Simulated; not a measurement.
**CaC2: energy against volume in PBE, exact exchange and the RPA**

An exercise on one series of results from a longer session: the logs are not shown, and one member is left open.

Code: an electronic-structure code. PBE orbitals, norm-conserving pseudopotentials, plane waves. The values are computed, spin-unpolarised, and not measurements.

### The system as given

The cell was relaxed beforehand with r2SCAN; volume changes: +0 %, -5 %, +5 %, -10 %, +10 %.

Space group I4/mmm (No. 139), tetragonal; a = 3.867 Å, c = 6.393 Å in the conventional setting, 15.93 Å³ an atom. Near Ca stand 10 C at 2.57–2.80 Å; near C stand 1 C at 1.25 Å.

Coordinates:

```
CELL_PARAMETERS angstrom
-1.93325 1.93325 3.19643
1.93325 -1.93325 3.19643
1.93325 1.93325 -3.19643
ATOMIC_POSITIONS crystal
Ca 0.00000 0.00000 0.00000
C 0.59791 0.59791 0.00000
C 0.40209 0.40209 0.00000
```

Set-up of the first run:

Contents of input.yaml:

```yaml
crystal:
  lattice:
    - [-1.9332544411, 1.9332544411, 3.1964262332]
    - [1.9332544411, -1.9332544411, 3.1964262332]
    - [1.9332544411, 1.9332544411, -3.1964262332]
  atoms:
    - { symbol: Ca, position: [0.0, 0.0, 0.0] }
    - { symbol: C, position: [0.597911779, 0.597911779, 0.0] }
    - { symbol: C, position: [0.402088221, 0.402088221, 0.0] }
kpoints:
  mp_grid: { grid: [4, 4, 4] }
hamiltonian:
  xc: pbe
  pseudopotentials: { kind: nc }
scf:
  occupations: { method: fixed }
output:
  rpa_energy:
    ecut_chi_ladder: [211, 236, 262, 291, 320]
    long_wavelength: optical_limit
  write_density: true
  write_potential: true
  elf: true
  volumetric_format: npy
basis:
  ecutwfc: 1115.666836
```

Among the steps run: The unscaled cell; Volume -5 %; Volume +5 %; Volume -10 %; Volume +10 %.

One of the session's tables, all rows but one given; the rest of the session is left out.

Energies in meV/atom from the unscaled cell:

```
volume (Å³/atom)   PBE  exact exchange  EXX+RPA  RPA correlation
          14.336  70.1            99.7     64.4            -35.3
          15.132     ?               ?        ?                ?
          15.929   0.0             0.0      0.0              0.0
          16.725   4.9            -2.8      6.7              9.5
          17.522  29.1            17.4     34.4             17.1
```

Q: Estimate the row for volume (Å³/atom) = 15.132 from the others.

Worked estimate for «PBE». A straight line through the neighbours (14.336, 70.1) and (15.929, 0.0) gives 70.1 + (0.0 − 70.1) × (15.132 − 14.336) / (15.929 − 14.336) = 35.1; a parabola fitted to 3 rows on both sides gives 21.8.

The run gave: PBE: 19.5; exact exchange: 31.7; EXX+RPA: 16.6; RPA correlation: -15.1. In «PBE» the line misses by +15.6 and the parabola by +2.3.

Run times: 5 timed runs behind this (inputs of 3 atoms) took 5.3 to 7.6 min of wall time each (median 6.3 min), on one NVIDIA H100 GPU, with 2 threads of AMD EPYC 7R13 (Zen 3). The hosts were shared, and the program was a development build.
